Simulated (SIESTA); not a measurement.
InGaN2 under changes of volume

One of the cells (14.167 Å³/atom); the others are scaled copies at fixed shape and fractional positions:

```
In Ga N
1.0
     3.42180    0.00000    0.00000
    -1.71090    2.96337    0.00000
     0.00000    0.00000    5.58838
In Ga N
1 1 2
Direct
  0.00000 0.00000 0.99840
  0.66667 0.33333 0.49536
  0.00000 0.00000 0.60222
  0.66667 0.33333 0.14562
```

The cell comes from a database or a generator and needn't be the stable form of this composition.

| Property | Result |
| --- | --- |
| Program | SIESTA 5.4.2 |
| Functional | PBEsol |
| Potentials or basis | PseudoDojo 0.4 standard (PBEsol files) |
| Basis | DZP (energy shift 0.003 Ry; two zetas on semicore shells) |
| Grid cutoff | 800 Ry |
| Energy shift | 0.003 Ry |
| k mesh | 9 × 9 × 5 |
| Occupations | fermi-dirac, width 0.05 eV |
| Spin | no spin polarisation |

```csv
volume (Å³/atom),energy over the lowest point (meV/atom),pressure (GPa),gap on the mesh (eV),largest force (eV/Å)
13.056,12.57,7.4,0.53,0.316
13.333,?,?,?,?
13.611,0.00,0.1,0.33,0.172
14.167,9.77,-5.5,0.15,0.076
14.444,21.39,-7.9,none,0.101
14.722,36.92,-10.0,none,0.117
```

What does the run at 13.333 Å³/atom give?

Energy over the lowest point 3.14 meV/atom; pressure 3.6 GPa; gap on the mesh 0.43 eV; largest force 0.244 eV/Å.

Worked out: A Birch-Murnaghan fit of order 3 (a polynomial in V^(-2/3)) to the other rows has its minimum at 13.62 Å³/atom with B0 = V·E''(V) = 156 GPa and B' = 5.1 at fixed shape and positions, which overstates the stiffness. It gives 3.16 meV/atom at 13.333 Å³/atom, against the run's 3.14, and -dE/dV = 3.6 GPa, against 3.6.

Energies are extrapolated to zero smearing.

Caveats: the basis of atomic orbitals isn't converged, which shifts pressures, moduli and gaps; spin-orbit coupling is left out, which moves the levels of the heavy elements (some runs); an odd mesh through Γ misses points on the zone boundary, where band edges often lie (some runs).

A gap of «none» marks a metal or a gap under the smearing width.

Cost: 6 timed runs behind this (PBEsol single point; inputs of 4 atoms) took 2.8 to 3.2 min of wall time each (median 3 min), on one thread of Intel Xeon Platinum 8559C (Emerald Rapids). Launch command of the longest: `siesta InGaN2.fdf > InGaN2.out 2>&1`. The hosts were shared with other jobs, which can slow a run.
